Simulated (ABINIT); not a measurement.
**MgSe in ABINIT: convergence with k mesh**

Crystal: MgSe.

```
CELL_PARAMETERS angstrom
0.00000 2.72550 2.72550
2.72550 0.00000 2.72550
2.72550 2.72550 0.00000
ATOMIC_POSITIONS crystal
Se 0.48691 0.50455 0.49757
Mg 0.00322 0.99083 0.99151
```

The cell isn't the ideal one: atoms moved at random, drawn with an rms of 0.05 Å.

```yaml
Program: ABINIT 10.8.3 (patched build)
Task: single point
Functional: PBEsol
Potentials_or_basis: JTH PAW PBE v2.0
Cutoff: 517 eV
k_mesh: 2 × 2 × 2
Occupations: cold (ABINIT), width 0.1 eV
Spin: no spin polarisation
```

These are the settings of the first run; the series varies k mesh, with any setting tied to it.

Hardware: 1 thread of Arm Neoverse V1, on a shared host.

```
      k mesh  energy less the tightest run (meV/atom)  pressure (GPa)  largest force (eV/Å)  gap on the mesh (eV)  SCF cycles  CPU time (s)  peak memory (GiB)
   2 × 2 × 2                                   848.70            6.94                 0.096                 1.380          12           9.3               0.08
   4 × 4 × 4                                    37.75            0.38                 0.147                 1.719          12            20               0.09
   5 × 5 × 5                                     9.86            0.06                 0.150                 2.155          11            29                0.1
   6 × 6 × 6                                     2.89           -0.04                 0.151                 1.751          10            42               0.12
   7 × 7 × 7                                     0.95           -0.08                 0.151                 1.966          11            68               0.14
   8 × 8 × 8                                     0.41           -0.08                 0.152                 1.755          11            98               0.18
10 × 10 × 10                                     0.06           -0.08                 0.152                 1.755          11           180               0.25
12 × 12 × 12                                     0.00           -0.08                 0.152                 1.755          11           310               0.38
```

Against the tightest run, the energy stays within 1 meV/atom from 7 × 7 × 7 on; the pressure stays within 0.1 GPa from 6 × 6 × 6 on; the largest force stays within 0.005 eV/Å from 4 × 4 × 4 on; the gap on the mesh stays within 0.01 eV from 8 × 8 × 8 on. Meshes of other sizes hit other points, so gaps and Fermi surfaces needn't settle smoothly. The tightest run that finished is the yardstick and may itself not be fully converged.

Caveat, for the tightest run too: the PAW data sets were made with another functional, which shifts forces and pressure a little.
